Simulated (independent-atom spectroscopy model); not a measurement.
# Photoelectron survey of YZnAsO

Material: YZnAsO, density 5.751 g/cm³ (from a DFT-relaxed cell). Simulated survey. Each area is atoms × Dirac-Hartree-Slater cross section × dipole angular factor (unpolarised light) × TPP-2M mean free path, with flat transmission and tabulated elemental binding energies, so there are no chemical shifts. The TPP-2M gap parameter is set to 0, which shortens the paths if the solid is an insulator. At this photon energy non-dipole terms are ignored and TPP-2M is extrapolated. Listed are full shells bound by more than 14 eV, with kinetic energy above 150 eV and area above 1 % of the strongest (a doublet is listed only if both partners pass the cuts on binding and kinetic energy, and then whole if its stronger partner passes 1 %); Auger lines and the 2s levels of N, O and F are left out, and shallow levels are bands in real solids.

Input settings:

```yaml
task: "xps"
elements: ["Y", "Zn", "As", "O"]
counts: [1, 1, 1, 1]
density: 5.751   # g/cm^3
photon_energy: 9251.7   # eV
source_analyser_angle: 60   # deg
valence_electrons: 26
tpp_gap_parameter: 0.0   # eV
```

Conditions: photon energy 9251.7 eV, 60° between source and analyser.

| binding energy (eV) | assignment | relative intensity |
| --- | --- | --- |
| 23.1 | Y 4p3/2 | 2.1 |
| 24.4 | Y 4p1/2 | 1.2 |
| 43.8 | Y 4s | 3.4 |
| 88.6 | Zn 3p3/2 | 3.8 |
| 91.4 | Zn 3p1/2 | 2.1 |
| 139.8 | Zn 3s | 8.6 |
| 141.2 | As 3p3/2 | 6.6 |
| 146.2 | As 3p1/2 | 3.6 |
| 155.8 | Y 3d5/2 | 1.7 |
| 157.7 | Y 3d3/2 | 1.2 |
| 204.7 | As 3s | 12.1 |
| 298.8 | Y 3p3/2 | 16.1 |
| 310.6 | Y 3p1/2 | 9.1 |
| 392.0 | Y 3s | 21.2 |
| 532.0 | O 1s | 5.2 |
| 1021.8 | Zn 2p3/2 | 26.9 |
| 1044.9 | Zn 2p1/2 | 14.7 |
| 1196.2 | Zn 2s | 53.2 |
| 1323.6 | As 2p3/2 | 42.7 |
| 1359.1 | As 2p1/2 | 23.6 |
| 1527.0 | As 2s | 68.6 |
| 2080.0 | Y 2p3/2 | 90.3 |
| 2156.0 | Y 2p1/2 | 50.6 |
| 2373.0 | Y 2s | 100.0 |

Task: How do the shares of the listed intensity compare with the atomic fractions?

Result: Y: 52.2 % of the intensity, 25.0 % of the atoms; As: 27.6 % of the intensity, 25.0 % of the atoms; Zn: 19.2 % of the intensity, 25.0 % of the atoms; O: 0.9 % of the intensity, 25.0 % of the atoms. Subshell cross sections and mean free paths differ from peak to peak.
